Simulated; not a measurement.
**ZrO2: energy along a strain**

ZrO2, Fm-3m, a = 5.070 Å (as given, not relaxed at this level: 6.8 GPa). This isn't the usual stable structure of the compound. The program: PBE, PAW, 420 eV, Γ-centred 8×8×8 mesh on 3 atoms, Gaussian smearing 0.05 eV; no spin polarisation. Cell vectors (Å): 0.000 2.535 2.535; 2.535 0.000 2.535; 2.535 2.535 0.000. The cell is strained by x per cent times the pattern (0 0 0 1 0 0) in the order xx yy zz yz xz xy (engineering shears), with fractional coordinates held. y is the free energy over the start, V0 = 10.860 Å³/atom. Symmetry makes y even in x. Points with a strain past 8.5 % were computed too (2) and aren't used here.

```tsv
x (%)	y (meV/atom)
-5.00	8.37
0.00	0.00
1.25	0.45
2.50	2.04
3.75	4.69
6.25	13.18
7.50	?
```

Task: Fit y = c2 x² + c4 x⁴ to the other rows, get the stiffness along the pattern, and predict the missing energy.

Result: Least squares on the rows shown. y = 0.32917 x² + 0.00021382 x⁴. The clamped-ion stiffness p·C·p = 2 × 3.292 eV × 160.2 / 10.860 Å³ = 97 GPa, which is C44 in these axes (second derivative at the start, which stands under stress). At x = 7.50 the fit asked for gives 19.19 meV/atom. The run gave 19.15 meV/atom, so the fit is 0.04 meV/atom too high, within twice the rms miss on the fitted rows (0.03 meV/atom).

Time and hardware: 9 of the runs behind this (PBE single point; inputs of 3 atoms) took 1.2 to 2.4 s of wall time each (median 1.8 s), on one thread of Intel Xeon Platinum 8488C (Sapphire Rapids) or Intel Xeon at 2.7 GHz. The hosts were shared with other jobs. The program was a development build.
